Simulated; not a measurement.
A crystal relaxed with r2SCAN in a plane-wave code has space group Pbam (No. 55) and a = 6.960 Å, b = 9.944 Å, c = 3.449 Å.

```
atom  site       x       y       z
  Xx    4g  0.0080  0.8100  0.0000
  Xx    2d  0.0000  0.5000  0.5000
   O    4g  0.8445  0.5924  0.0000
   O    4h  0.8502  0.3095  0.5000
```

r2SCAN gives an indirect gap of 1.35 eV, from Z to Γ–X (0.98 of the way from Γ); the least direct gap is 1.91 eV at Γ–X (0.80 of the way from Γ). HSE06 gives an indirect gap of 1.88 eV, from Z to Γ–X (0.98 of the way from Γ); the least direct gap is 2.58 eV at Γ–X (0.80 of the way from Γ). PBE gives an indirect gap of 1.08 eV, from Z to X; the least direct gap is 1.62 eV at Γ–X (0.80 of the way from Γ). Meshes: r2SCAN 4×4×8, HSE06 2×2×4, PBE 4×4×8. r2SCAN's ε∞ is 5.3, 6.1 and 6.3 along x, y and z.

Question: Which element is Xx?
A. Si
B. Ge
C. Pb
D. C

Answer: C. Xx is Pb: Pb₃O₄ (Pbam) from a database structure. Pb is surrounded by 4 O at 2.31–2.54 Å; Pb is surrounded by 6 O at 2.16–2.23 Å; O is surrounded by 4 Pb at 2.23–2.54 Å; O is surrounded by 3 Pb at 2.16–2.31 Å.

No spin polarisation and no zero-point or thermal motion.

Spin-orbit coupling is left out; in compounds of Pb, Bi, Tl or Hg it can lower a gap by up to about 1 eV, split its edges or invert the bands.

Where an edge lies off the special points, it is a point of the mesh or the k point where a search put PBE's edge or least direct gap, reused for the other functionals, whose own edges may lie a little apart.

The meshes of the hybrids are coarse, so their gaps aren't converged to the digits shown.

For a response run the program warns that the ground state's bands aren't all converged, so ε∞ carries an extra error.

Cost: 7 timed runs behind this (inputs of 14 atoms) took 17 s to 3.2 min of wall time each (median 31 s), on one NVIDIA H100 GPU, with 2 threads of AMD EPYC 7R13 (Zen 3). For example: PBE band structure, 17 s; r2SCAN relaxation, 26 s; PBE relaxation, 30 s; r2SCAN single point, 31 s; HSE06 single point, 91 s. Each time covers all that its run computed. The hosts were shared with other jobs. The program was a development build.
